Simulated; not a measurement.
AlRu: levels along high-symmetry lines

```
Al Ru
1.0
     2.99160    0.00000    0.00000
     0.00000    2.99160    0.00000
     0.00000    0.00000    2.99160
Al Ru
1 1
Direct
  0.00000 0.00000 0.00000
  0.50000 0.50000 0.50000
```

Atom numbers follow the list: Al1, Ru2.

The cell is COD entry 1527371, as deposited and not checked against the literature; nothing was relaxed.

Spin polarisation is left out, and whether a magnetic state lies lower isn't shown here.

The calculation used an electronic-structure code, DFT, r2SCAN, all-electron LAPW, scalar-relativistic.

Numerical set-up: a Γ-centred 12×12×12 k mesh, Fermi–Dirac smearing of 0.05 eV, basis error target 1 meV/atom, no spin polarisation.

Points in fractions of the reciprocal vectors of this cell: Γ (0, 0, 0), X (0, 0.5, 0), M (0.5, 0.5, 0), R (0.5, 0.5, 0.5). The path joins them by straight lines in the order Γ–X–M–Γ–R–X–R–M; legs that retrace an earlier one aren't tabulated. Energies are in eV from the Fermi level.

**Question.** Metal or insulator at this level of theory?

**Answer.** No gap opens: metallic or semimetallic.

**Question.** Tabulate bands 15 to 21, counted from the lowest band of the run, along the path.

**Answer.** 
| k (1/Å) | point | band 15 | band 16 | band 17 | band 18 | band 19 | band 20 | band 21 |
| --- | --- | --- | --- | --- | --- | --- | --- | --- |
| 0.00 | Γ | -3.66 | -3.66 | 0.19 | 0.19 | 0.19 | 6.54 | 6.54 |
| 0.21 |  | -3.60 | -3.59 | -0.05 | -0.05 | 0.21 | 5.62 | 6.93 |
| 0.42 |  | -3.53 | -3.39 | -0.60 | -0.60 | 0.27 | 4.05 | 7.94 |
| 0.63 |  | -3.79 | -3.12 | -1.15 | -1.15 | 0.35 | 2.93 | 8.92 |
| 0.84 |  | -4.63 | -2.88 | -1.54 | -1.54 | 0.42 | 2.55 | 8.09 |
| 1.05 | X | -5.68 | -2.79 | -1.67 | -1.67 | 0.45 | 2.52 | 7.78 |
| 1.26 |  | -5.73 | -2.68 | -1.70 | -1.63 | 0.25 | 2.50 | 7.90 |
| 1.47 |  | -5.30 | -2.37 | -1.72 | -1.53 | -0.22 | 2.43 | 7.94 |
| 1.68 |  | -4.42 | -1.95 | -1.65 | -1.39 | -0.73 | 2.24 | 7.11 |
| 1.89 |  | -3.54 | -1.60 | -1.53 | -1.27 | -1.09 | 1.92 | 6.04 |
| 2.10 | M | -3.12 | -1.47 | -1.47 | -1.22 | -1.22 | 1.73 | 5.69 |
| 2.40 |  | -3.77 | -1.80 | -1.51 | -1.17 | -1.10 | 2.14 | 5.98 |
| 2.69 |  | -3.85 | -2.48 | -1.71 | -0.99 | -0.77 | 3.14 | 5.88 |
| 2.99 |  | -3.36 | -3.10 | -1.38 | -0.60 | -0.33 | 4.43 | 5.82 |
| 3.29 |  | -3.53 | -3.52 | -0.31 | -0.09 | 0.04 | 5.79 | 6.15 |
| 3.59 | Γ | -3.66 | -3.66 | 0.19 | 0.19 | 0.19 | 6.54 | 6.54 |
| 3.95 |  | -3.45 | -3.45 | -0.39 | -0.22 | -0.22 | 6.16 | 6.16 |
| 4.31 |  | -3.00 | -3.00 | -1.32 | -1.17 | -1.17 | 5.75 | 5.75 |
| 4.68 |  | -3.54 | -3.54 | -0.95 | -0.86 | -0.86 | 5.64 | 5.64 |
| 5.04 |  | -4.51 | -4.51 | 0.65 | 0.65 | 1.74 | 4.34 | 5.18 |
| 5.40 | R | -4.89 | -4.89 | 1.82 | 1.82 | 3.21 | 4.36 | 4.36 |
| 5.70 |  | -4.67 | -4.59 | 0.70 | 1.09 | 3.32 | 3.36 | 4.05 |
| 6.00 |  | -4.02 | -4.02 | -0.77 | -0.71 | 1.61 | 2.77 | 6.05 |
| 6.30 |  | -4.59 | -3.07 | -1.89 | -0.89 | 0.00 | 2.56 | 8.44 |
| 6.59 |  | -5.70 | -2.56 | -2.11 | -1.20 | 0.04 | 2.50 | 8.03 |
| 6.89 | X | -5.68 | -2.79 | -1.67 | -1.67 | 0.45 | 2.52 | 7.78 |
| 8.37 | R | -4.89 | -4.89 | 1.82 | 1.82 | 3.21 | 4.36 | 4.36 |
| 8.58 |  | -4.73 | -4.73 | 0.91 | 1.81 | 3.59 | 3.82 | 3.82 |
| 8.79 |  | -4.26 | -4.26 | -0.62 | 1.79 | 2.65 | 2.65 | 4.58 |
| 9.00 |  | -3.51 | -3.51 | -1.95 | 1.31 | 1.31 | 1.76 | 5.62 |
| 9.21 |  | -2.82 | -2.52 | -2.52 | -0.04 | -0.04 | 1.74 | 5.68 |
| 9.42 | M | -3.12 | -1.47 | -1.47 | -1.22 | -1.22 | 1.73 | 5.69 |

Cost: the run behind this (2 atoms in its input) took 11 s (wall time) on one thread (processor not recorded). The command was `dft run input.yaml --threads 1 --pin off --max-ram 2048MiB --backend cpu --events-out ev --progress --plain --runs-dir out`. The program was a development build.
